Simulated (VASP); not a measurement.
# EuS (Fm-3m) in VASP: notebook

Runs on EuS. Level: PBE. Tasks: single point.

Program: VASP 6.6.1. These are calculated values, not measurements. Logs are shortened: lines on timing, memory, paths and dates and some standing lists are left out, and cuts for length are marked.

**The experiment to reproduce.**

“Crystal-field mediated electronic transitions of EuS up to 35 GPa”, 2022, pmc:8786971 reports, for a powder of EuS at 300 K: band gap 1.72 eV (optical).

The results are compared with them further down.

### Step 1. The crystal as given

It takes space group Fm-3m (No. 225, cubic). Conventional cell: a = 5.957 Å, b = 5.957 Å, c = 5.957 Å, α = 90.00°, β = 90.00°, γ = 90.00°. Around Eu (site symmetry m-3m) lie 6 S at 2.98 Å. S (site symmetry m-3m) has 6 Eu at 2.98 Å as nearest neighbours.

### Step 2. Single point, PBE, collinear spin, ferromagnetic start

INCAR reads:

```
ALGO = Normal
EDIFF = 1E-6
ENCUT = 520
GGA = PE
ISIF = 2
ISMEAR = 0
ISPIN = 2
LASPH = T
LCHARG = F
LMAXMIX = 6
LORBIT = 11
LREAL = F
LWAVE = F
MAGMOM = 7 0
NBANDS = 22
NELM = 150
PREC = Accurate
SIGMA = 0.012
```

KPOINTS reads:

```
k-points
0
Gamma
  8 8 8
```

POSCAR reads:

```
EuS
1.0
    0.0000000000      2.9785000000      2.9785000000
    2.9785000000      0.0000000000      2.9785000000
    2.9785000000      2.9785000000      0.0000000000
Eu S
1 1
Direct
    0.0000000000      0.0000000000      0.0000000000
    0.5000000000      0.5000000000      0.5000000000
```

Potentials or basis: VASP PAW PBE potentials, release 64 (Eu, S).

The run is started by

```console
$ cat potpaw_PBE.64/Eu/POTCAR potpaw_PBE.64/S/POTCAR > POTCAR
$ mpirun -np 1 vasp_std > vasp.out
```

OUTCAR:

```text
EDIFF = 1E-6
   ENCUT = 520
   GGA = PE
   ISIF = 2
   ISMEAR = 0
   ISPIN = 2
   LASPH = T
   LORBIT = 11
   LREAL = F
   NELM = 150
   PREC = Accurate

 ion  position               nearest neighbor table
   1  0.000  0.000  0.000-   2 2.98   2 2.98   2 2.98   2 2.98   2 2.98   2 2.98
   2  0.500  0.500  0.500-   1 2.98   1 2.98   1 2.98   1 2.98   1 2.98   1 2.98

  LATTYP: Found a face centered cubic cell.
 ALAT       =     5.9570000000

  Lattice vectors:

 A1 = (   0.0000000000,   2.9785000000,   2.9785000000)
 A2 = (   2.9785000000,   0.0000000000,   2.9785000000)
 A3 = (   2.9785000000,   2.9785000000,   0.0000000000)

Analysis of symmetry for initial positions (statically):
=====================================================================
 Subroutine PRICEL returns:
 Original cell was already a primitive cell.

 Routine SETGRP: Setting up the symmetry group for a
 face centered cubic supercell.

 Subroutine GETGRP returns: Found 48 space group operations
 (whereof 48 operations were pure point group operations)
 out of a pool of 48 trial point group operations.

The static configuration has the point symmetry O_h .

Analysis of symmetry for dynamics (positions and initial velocities):
=====================================================================
 Subroutine PRICEL returns:
 Original cell was already a primitive cell.

 Routine SETGRP: Setting up the symmetry group for a
 face centered cubic supercell.

 Subroutine GETGRP returns: Found 48 space group operations
 (whereof 48 operations were pure point group operations)
 out of a pool of 48 trial point group operations.

The dynamic configuration has the point symmetry O_h .

Analysis of structural, dynamic, and magnetic symmetry:
=====================================================================
 Subroutine PRICEL returns:
 Original cell was already a primitive cell.

 Routine SETGRP: Setting up the symmetry group for a
 face centered cubic supercell.

 Subroutine GETGRP returns: Found 48 space group operations
 (whereof 48 operations were pure point group operations)
 out of a pool of 48 trial point group operations.

The overall configuration has the point symmetry O_h .

 Subroutine INISYM returns: Found 48 space group operations
 (whereof 48 operations are pure point group operations),
 and found     1 'primitive' translations

----------------------------------------------------------------------------------------

                                     Primitive cell

  volume of cell :      52.8473

  direct lattice vectors                    reciprocal lattice vectors
     0.000000000  2.978500000  2.978500000    -0.167869733  0.167869733  0.167869733
     2.978500000  0.000000000  2.978500000     0.167869733 -0.167869733  0.167869733
     2.978500000  2.978500000  0.000000000     0.167869733  0.167869733 -0.167869733

  length of vectors
     4.212235096  4.212235096  4.212235096     0.290758907  0.290758907  0.290758907

  position of ions in fractional coordinates (direct lattice)
     0.000000000  0.000000000  0.000000000
     0.500000000  0.500000000  0.500000000

  ion indices of the primitive-cell ions
   primitive index   ion index
                 1           1
                 2           2

----------------------------------------------------------------------------------------

 KPOINTS: k-points

Automatic generation of k-mesh.
 Grid dimensions read from file:
 generate k-points for:    8    8    8

 Generating k-lattice:

  Cartesian coordinates                     Fractional coordinates (reciprocal lattice)
    -0.020983717  0.020983717  0.020983717     0.125000000  0.000000000  0.000000000
     0.020983717 -0.020983717  0.020983717     0.000000000  0.125000000  0.000000000
     0.020983717  0.020983717 -0.020983717     0.000000000  0.000000000  0.125000000

  Length of vectors
     0.036344863  0.036344863  0.036344863

  Shift w.r.t. Gamma in fractional coordinates (k-lattice)
     0.000000000  0.000000000  0.000000000

 Subroutine IBZKPT returns following result:
 ===========================================

 Found     29 irreducible k-points:

 Following reciprocal coordinates:
            Coordinates               Weight
  0.000000  0.000000  0.000000      1.000000
  0.125000  0.000000  0.000000      8.000000
  0.250000  0.000000  0.000000      8.000000
  0.375000  0.000000  0.000000      8.000000
  0.500000  0.000000  0.000000      4.000000
  0.125000  0.125000  0.000000      6.000000
[... 16 lines left out ...]
  0.500000  0.250000  0.125000     48.000000
 -0.375000  0.250000  0.125000     24.000000
 [... further k-points ...]
   k-points           NKPTS =     29   k-points in BZ     NKDIM =     29   number of bands    NBANDS=     22
   number of dos      NEDOS =    301   number of ions     NIONS =      2
   total plane-waves  NPLWV =  32768
   dimension x,y,z NGX =    32 NGY =   32 NGZ =   32
   dimension x,y,z NGXF=    64 NGYF=   64 NGZF=   64
   ions per type =               1   1
   NGX,Y,Z   is equivalent  to a cutoff of  12.63, 12.63, 12.63 a.u.
   NGXF,Y,Z  is equivalent  to a cutoff of  25.26, 25.26, 25.26 a.u.
 SYSTEM =  unknown system
   PREC   = accura    normal or accurate (medium, high low for compatibility)
   ISTART =      0    job   : 0-new  1-cont  2-samecut
   ICHARG =      2    charge: 1-file 2-atom 10-const
   ISPIN  =      2    spin polarized calculation?
   LNONCOLLINEAR =      F non collinear calculations
   LSORBIT =      F    spin-orbit coupling
   LASPH  =      T    aspherical Exc in radial PAW
   ENCUT  =  520.0 eV  38.22 Ry    6.18 a.u.   7.83  7.83  7.83*2*pi/ulx,y,z
   NELM   =    150;   NELMIN=  2; NELMDL= -5     # of ELM steps
   EDIFF  = 0.1E-05   stopping-criterion for ELM
   LREAL  =      F    real-space projection
   EDIFFG = 0.1E-04   stopping-criterion for IOM
   NSW    =      0    number of steps for IOM
   IBRION =     -1    ionic relax: 0-MD 1-quasi-New 2-CG
   NFREE  =      0    steps in history (QN), initial steepest desc. (CG)
   ISIF   =      2    stress and relaxation
   ISYM   =      2    0-nonsym 1-usesym 2-fastsym
   POTIM  = 0.5000    time-step for ionic-motion
   TEBEG  =    0.0;   TEEND  =   0.0 temperature during run
   PSTRESS=    0.0 pullay stress
   NELECT =      23.0000    total number of electrons
   NUPDOWN=      -1.0000    fix difference up-down
   EMIN   =  10.00;   EMAX   =-10.00  energy-range for DOS
   EFERMI =   0.00;   METHOD = LEGACY
   ISMEAR =     0;   SIGMA  =   0.01  broadening in eV -4-tet -1-fermi 0-gaus
   EFERMI_NEDOS =   21; number of points for ismear=-14 and -15
   IALGO  =     38    algorithm
   IMIX   =      4    mixing-type and parameters
     AMIX     =   0.40;   BMIX     =  1.00
     AMIX_MAG =   1.60;   BMIX_MAG =  1.00
  volume/ion in A,a.u.               =      26.42       178.32
  Fermi-wavevector in a.u.,A,eV,Ry     =   1.240633  2.344456 20.941667  1.539169
  Thomas-Fermi vector in A             =   2.375065
   LORBIT       =     11    0 simple, 1 ext, 2 COOP (PROOUT), +10 PAW based schemes
   GGA     = PE    functional components
   LHFCALC =     F    Hartree Fock is set to
   AEXX    =    0.0000 exact exchange contribution
   IVDW    =     0    specifies the selected vdW correction
   LEPSILON=     F    determine dielectric tensor
   LRPA    =     F    only Hartree local field effects (RPA)
 spin polarized calculation
 Gauss-broadening in eV      SIGMA  =   0.01
  energy-cutoff  :      520.00
  volume of cell :       52.85
 maximum number of plane-waves:      1436
   NGX = 15   NGY = 15   NGZ = 15

 number of electron      23.0000004 magnetization       6.9897120

 Free energy of the ion-electron system (eV)
  ---------------------------------------------------
  ext. energy  EPLUGINS =         0.00000000
  ---------------------------------------------------
  free energy    TOTEN  =       -19.89734048 eV

  energy without entropy =      -19.89727715  energy(sigma->0) =      -19.89730882

 E-fermi :   4.2710     XC(G=0):  -9.6353

 val. band max:        4.2395907562   @ k =   0.1250   0.0000   0.0000
 cond. band min:       4.2767026187   @ k =   0.1250   0.1250   0.0000
 fundamental gap:      0.0371118625
 Fermi energy:         4.2709835292

 spin component 1

 k-point     1 :       0.0000    0.0000    0.0000
  band No.  band energies     occupation
      1     -37.2053      1.00000
      2     -15.9206      1.00000
      3     -15.9206      1.00000
      4     -15.9206      1.00000
      5      -9.1828      1.00000
      6       1.5226      1.00000
[... 14 lines left out ...]
     21       6.2340      0.00000
     22      11.6512      0.00000
[... 552 lines left out ...]
  band No.  band energies     occupation
      1     -37.1903      1.00000
      2     -16.1884      1.00000
      3     -16.0156      1.00000
      4     -15.9710      1.00000
      5      -8.4791      1.00000
      6      -0.5672      1.00000
[... 14 lines left out ...]
     21      10.4512      0.00000
     22      11.3861      0.00000

 [... further k-points ...]

 spin component 2

 k-point     1 :       0.0000    0.0000    0.0000
  band No.  band energies     occupation
      1     -34.1196      1.00000
      2     -13.6604      1.00000
      3     -13.6604      1.00000
      4     -13.6604      1.00000
      5      -9.1779      1.00000
      6       1.6700      1.00000
[... 14 lines left out ...]
     21       9.0538      0.00000
     22      12.8377      0.00000
[... 552 lines left out ...]
  band No.  band energies     occupation
      1     -34.0987      1.00000
      2     -14.0649      1.00000
      3     -13.7862      1.00000
      4     -13.7261      1.00000
      5      -8.4151      1.00000
      6      -0.3238      1.00000
[... 14 lines left out ...]
     21      11.4671      0.00000
     22      12.2654      0.00000

 [... further k-points ...]

------------------------ aborting loop because EDIFF is reached ----------------------------------------

  FORCE on cell =-STRESS in cart. coord.  units (eV):
  Direction    XX          YY          ZZ          XY          YZ          ZX
  --------------------------------------------------------------------------------------
  -------------------------------------------------------------------------------------
  Total       -0.9293392     -0.9293392     -0.9293392      0.0000000     -0.0000000      0.0000000
  in kB      -28.1748774    -28.1748774    -28.1748774      0.0000000     -0.0000000      0.0000000
  external PRESSURE =     -28.1748774 kB  Pullay stress =       0.0000000 kB

 VOLUME and BASIS-vectors are now :
 -----------------------------------------------------------------------------
  energy-cutoff  :      520.00
  volume of cell :       52.85
      direct lattice vectors                 reciprocal lattice vectors
     0.000000000  2.978500000  2.978500000    -0.167869733  0.167869733  0.167869733
     2.978500000  0.000000000  2.978500000     0.167869733 -0.167869733  0.167869733
     2.978500000  2.978500000  0.000000000     0.167869733  0.167869733 -0.167869733

 POSITION                                       TOTAL-FORCE (eV/Angst)
 -----------------------------------------------------------------------------------
      0.00000      0.00000      0.00000        -0.000000      0.000000     -0.000000
      2.97850      2.97850      2.97850         0.000000     -0.000000      0.000000
 -----------------------------------------------------------------------------------
    total drift:                                0.000000     -0.000000     -0.000000

  FREE ENERGIE OF THE ION-ELECTRON SYSTEM (eV)
  ---------------------------------------------------
  free  energy   TOTEN  =       -19.8973404843 eV

  energy  without entropy=      -19.8972771539  energy(sigma->0) =      -19.89730882

 total charge

# of ion       s       p       d       f       tot
--------------------------------------------------
    1        2.027   5.757   0.304   6.658  14.747
    2        1.316   2.430   0.000   0.000   3.746
--------------------------------------------------
tot          3.343   8.188   0.304   6.658  18.493

 magnetization (x)

# of ion       s       p       d       f       tot
--------------------------------------------------
    1       -0.015  -0.114   0.093   6.628   6.592
    2       -0.007  -0.066   0.000   0.000  -0.073
--------------------------------------------------
tot         -0.022  -0.180   0.093   6.628   6.519
```

Run time: 73 s. Hardware: 1 thread of Intel Xeon Platinum 8375C at 2.90GHz (Ice Lake), shared host; peak memory 0.24 GiB.

What came out:

| Property | Result |
| --- | --- |
| Free energy | -19.8973 eV |
| Pressure | -2.8 GPa |
| Band gap on the k mesh | none (metal or under the smearing width) |
| Net moment | 6.99 μB per cell |
| Site moments | Eu +6.59; S -0.07 μB |
| Valence electrons inside the program's atomic spheres | Eu 14.75; S 3.75 |

Levels at points of the mesh, in eV from the Fermi level:
Spin up:
| k point | band 12 | band 13 | band 14 | band 15 | band 16 | band 17 | band 18 | band 19 |
| --- | --- | --- | --- | --- | --- | --- | --- | --- |
| (0.00, 0.00, 0.00) | -0.21 | 0.10 | 0.10 | 0.10 | 0.81 | 1.09 | 1.09 | 1.09 |
| (0.50, 0.00, 0.00) | -0.25 | -0.25 | -0.22 | -0.20 | 2.95 | 3.23 | 3.66 | 3.66 |
| (0.50, 0.50, 0.00) | -0.27 | -0.27 | -0.23 | -0.04 | -0.04 | 3.10 | 3.24 | 4.53 |
Spin down:
```tsv
k point	band 6	band 7	band 8	band 9	band 10	band 11
(0.00, 0.00, 0.00)	-2.60	-2.60	-2.60	1.45	1.87	1.87
(0.50, 0.00, 0.00)	-5.12	-3.73	-3.73	2.89	4.06	4.13
(0.50, 0.50, 0.00)	-3.74	-2.95	-2.95	-0.12	3.95	3.97
```

Caveat: spin-orbit coupling is left out, which moves the levels of the heavy elements; a cell with one magnetic atom can't hold antiferromagnetic order, which such compounds often take; without U or exact exchange the f levels are misplaced, which can close gaps and shift moments and volumes. The state reached can hang on the start; a lower one may exist.

(Continued in part 2 of 2.)
